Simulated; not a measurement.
# Energy ranking of ZrSnTe structures

Level of theory: DFT PBE, scalar-relativistic, plane waves, PAW. Settings: cutoff 420 eV, Γ-centred meshes spaced at most about 0.3 Å⁻¹, and about 0.25 Å⁻¹ or finer for metals (2π included), Gaussian smearing. Spin is collinear in cells that carry moments; the others ran without spin or lost their moments.

Formation energies are uncorrected and refer to the elements' standard structures at the same level. The references include grey tin.

All energies are static (0 K, no zero-point motion). Only the structures computed here compete, so a lower one can exist. These runs have no spin–orbit coupling, which can matter for Te. The reference form of Te is held partly by dispersion forces, which this level lacks. The magnetic state reached may not be the lowest.

Invented guesses and database cells were relaxed alike, and ends that match in structure, energy and magnetic state were merged. ΔE counts from the first row. Coordination counts Te atoms around Sn and Zr (those within 1.25 times the shortest such distance or 1.15 times the sum of covalent radii, 1.27 where that leaves under three; a plus sign parts nearer from farther groups; the shortest distance is added where it exceeds 1.18 times the sum of covalent radii). The ends were matched against large subsets of the Crystallography Open Database and the Materials Project, so a missing match doesn't prove that a structure is unreported.

| # | reached from | type and space group | atoms | Å³/atom | coordination | ΔE (meV/atom) | gap on mesh (eV) | moments | in databases |
| --- | --- | --- | --- | --- | --- | --- | --- | --- | --- |
| 1 | a Materials Project cell | P4/nmm (No. 129) | 6 | 24.7 | Zr 5, Sn 4 from 3.9 Å | 0 | 0.00 | none | Materials Project |
| 2 | random cell | P4mm (No. 99) | 3 | 27.4 | Zr 4, Sn 1+1 | 242 | 0.00 | none | no match |
| 3 | random cell | P4/mmm (No. 123) | 3 | 31.9 | Zr 4, Sn 8 from 4.1 Å | 576 | 0.00 | none | no match |
| 4 | random cell | P4/mmm (No. 123) | 3 | 34.8 | Zr 8 from 4.2 Å, Sn 4 | 1498 | 0.00 | parallel, 0.8 μB | no match |

The lowest: Space group P4/nmm (No. 129), tetragonal, a = 4.104 Å, c = 8.800 Å. Around Zr lie 5 Te at 3.08–3.12 Å and 4 Sn at 3.10 Å; around Sn lie 4 Sn at 2.90 Å and 4 Zr at 3.10 Å; Te is surrounded by 5 Zr at 3.08–3.12 Å. Its energy over the elements is −0.68 eV/atom. A negative formation energy is needed for stability but isn't enough: competing phases decide. Materials Project cells can be hypothetical, and an observed structure of this formula, if there is one, may be missing.

```xyz
6
Lattice="4.1039 0.0000 0.0000 0.0000 4.1039 0.0000 0.0000 0.0000 8.8001" Properties=species:S:1:pos:R:3 pbc="T T T"
Zr    2.0519    0.0000    2.3260
Zr    0.0000    2.0519    6.4742
Sn    0.0000    0.0000    0.0000
Sn    2.0519    2.0519    0.0000
Te    2.0519    0.0000    5.4470
Te    0.0000    2.0519    3.3532
```

The second: Space group P4mm (No. 99), tetragonal, a = 3.571 Å, c = 6.443 Å. Zr is surrounded by 4 Te at 2.98 Å, 4 Sn at 3.14 Å and 4 Zr at 3.57 Å; around Sn lie 1 Te at 3.01 Å, 4 Zr at 3.14 Å, 1 Te at 3.44 Å and 4 Sn at 3.57 Å; around Te lie 4 Zr at 2.98 Å, 1 Sn at 3.01 Å, 1 Sn at 3.44 Å and 4 Te at 3.57 Å. Counting Te atoms around Sn and Zr, the first has Zr 5, Sn 4 from 3.9 Å and the second has Zr 4, Sn 1+1. Cells relaxed within their symmetry can be saddle points. Some candidate types were left out of the draw beforehand, so a known form may be missing.
